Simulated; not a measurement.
Relaxed structure of SiF4 on the (100) surface of Ir, one molecule per 29.5 Å² (the molecule's atoms stand last):

```yaml
crystal:
  lattice:
    - [5.43132, 0.00000, 0.00000]
    - [0.00000, 5.43132, 0.00000]
    - [0.00000, 0.00000, 26.07308]
  atoms:
    - { symbol: Ir, position: [0.25000, 0.25000, 0.30683] }
    - { symbol: Ir, position: [0.25000, 0.75000, 0.30683] }
    - { symbol: Ir, position: [0.75000, 0.25000, 0.30683] }
    - { symbol: Ir, position: [0.75000, 0.75000, 0.30683] }
    - { symbol: Ir, position: [0.50000, 0.50000, 0.38048] }
    - { symbol: Ir, position: [0.50000, 0.00000, 0.38048] }
    - { symbol: Ir, position: [0.00000, 0.50000, 0.38048] }
    - { symbol: Ir, position: [0.00000, 0.00000, 0.38048] }
    - { symbol: Ir, position: [0.75012, 0.74999, 0.45490] }
    - { symbol: Ir, position: [0.74995, 0.25009, 0.45488] }
    - { symbol: Ir, position: [0.25006, 0.75004, 0.45495] }
    - { symbol: Ir, position: [0.25043, 0.24998, 0.45494] }
    - { symbol: Ir, position: [0.99985, 0.99989, 0.52574] }
    - { symbol: Ir, position: [0.99965, 0.49999, 0.52567] }
    - { symbol: Ir, position: [0.50023, 0.00000, 0.52581] }
    - { symbol: Ir, position: [0.50040, 0.49997, 0.52584] }
    - { symbol: Si, position: [0.93904, 0.74239, 0.67336] }
    - { symbol: F, position: [0.10498, 0.53336, 0.64969] }
    - { symbol: F, position: [0.02007, 0.00264, 0.65237] }
    - { symbol: F, position: [0.97097, 0.74058, 0.73350] }
    - { symbol: F, position: [0.65975, 0.69510, 0.65975] }
```

Theory: DFT PBE+D3(BJ), scalar-relativistic, plane waves, PAW. Cutoff 420 eV; k points 4×4×1 on the computed 21-atom cell (Γ-centred); Gaussian smearing, width 0.10 eV; no spin polarisation. A dipole correction removes the field between periodic images along c.

The slab and the molecular layer are also computed alone at these places.

(1) How does the adsorption energy per molecule split into interaction and deformation?

(2) How much charge moves across the plane at z = 15.32 Å, midway between slab and molecule?

(3) How does the density difference (whole less rigid parts, positive where electrons gather), summed over the plane, run along c?

Spin polarisation was left out, and a magnetic state may lie lower.

Answers

(1) E_ads = -0.344 eV: interaction of the rigid parts -0.306 eV, deformation of the slab +0.008 eV, deformation of the molecule with its lateral interactions -0.047 eV.

(2) About 0.01 electrons a cell move down to the slab; half the integral of |Δρ| is 0.06 e.

(3)
```csv
z (Å),Δρ (e/Å)
6.08,0.000
6.37,0.000
6.52,0.000
6.81,0.000
6.95,0.000
7.24,0.000
7.39,0.000
7.68,0.000
7.82,-0.001
8.11,-0.002
8.40,0.001
8.55,0.001
8.84,0.000
8.98,0.000
9.27,-0.001
9.42,-0.001
9.70,0.000
9.85,0.001
10.14,0.000
10.28,-0.001
10.57,0.000
10.86,0.000
11.01,0.001
11.30,0.000
11.44,-0.001
11.73,0.000
11.88,0.001
12.17,-0.001
12.31,-0.001
12.60,0.001
12.89,0.000
13.04,0.000
13.33,0.004
13.47,0.004
13.76,-0.001
13.91,0.005
14.20,0.021
14.34,0.020
14.63,0.009
14.77,0.004
15.06,0.001
15.35,0.001
15.50,0.002
15.79,0.001
15.93,-0.001
16.22,-0.008
16.37,-0.014
16.66,-0.018
16.80,-0.009
17.09,-0.003
17.38,-0.012
17.53,-0.008
17.82,-0.002
17.96,0.000
18.25,0.002
18.40,0.002
18.69,0.001
18.83,0.001
19.12,0.000
19.27,0.000
19.55,0.000
19.84,0.000
19.99,0.000
20.28,0.000
20.42,0.000
20.71,0.000
20.86,0.000
21.15,0.000
21.29,0.000
21.58,0.000
```

Wall times, where recorded: PBE+D3(BJ) cell relaxation, 1.9 s on 4 threads; PBE+D3(BJ) single point (3 runs, 5 to 21 atoms), 3.7 to 24 s each on 4 threads; PBE+D3(BJ) relaxation (4 runs, 5 to 21 atoms), 36 s to 6.4 min each on 1 to 4 threads. They ran on various Arm Neoverse and Intel Xeon processors (where recorded). Launch command of the longest: `dft run input.yaml --threads 4 --pin off --max-ram 10240MiB --backend cpu --events-out ev --progress --plain --runs-dir out`. The times give a sense of scale, and aren't a controlled comparison. Some hosts were shared with other jobs. The program was a development build.
